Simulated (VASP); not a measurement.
ZrO2:

```
Zr O
1.0
     5.26000    0.00000    0.00000
     0.00000    5.06800    0.00000
     0.00000    0.00000    5.07700
Zr O
4 8
Direct
  0.53000 0.73300 0.25000
  0.47000 0.26700 0.75000
  0.03000 0.26700 0.25000
  0.97000 0.73300 0.75000
  0.72900 0.46300 0.50000
  0.27100 0.53700 0.00000
  0.22900 0.53700 0.50000
  0.77100 0.46300 0.00000
  0.86100 0.93200 0.39400
  0.13900 0.06800 0.89400
  0.36100 0.06800 0.39400
  0.63900 0.93200 0.89400
```

Measurements of this composition are mostly on another form, of space group No. 14.

Base run:

- Program: VASP 6.6.1
- Functional: revPBE
- Potentials or basis: VASP PAW PBE potentials, release 64 (Zr_sv, O)
- Cutoff: 520 eV
- k mesh: 4 × 4 × 4
- Occupations: fermi-dirac, width 0.05 eV
- Spin: no spin polarisation

Its results: band gap on the k mesh 3.90 eV, indirect (least direct gap 4.03 eV); pressure 9.8 GPa; largest force 0.243 eV/Å.

Problem. After a change of settings the same cell gave: band gap on the k mesh 3.76 eV, indirect (least direct gap 3.89 eV); pressure -5.6 GPa; largest force 0.204 eV/Å. Which change was it?
A. functional from revPBE to PBEsol
B. functional from revPBE to LDA; potentials or basis from VASP PAW PBE potentials, release 64 (Zr_sv, O) to VASP PAW LDA potentials, release 64 (Zr_sv, O)
C. functional from revPBE to RPBE
D. functional from revPBE to BLYP

Solution. B.

Caveats: the PAW data sets were made with another functional, which shifts forces and pressure a little (some runs).

Wall times with 12 atoms in the input: BLYP band structure, 15 min; RPBE band structure, 15 min; PBEsol band structure, 16 min; LDA band structure, 17 min; PBE band structure, 18 min; revPBE band structure, 18 min. They ran on one MPI rank of Intel Xeon Platinum 8488C (Sapphire Rapids). Launch command: `mpirun -np 1 vasp_std > vasp.out`. Each time covers all that its run computed. The hosts were shared, so the times are rough.
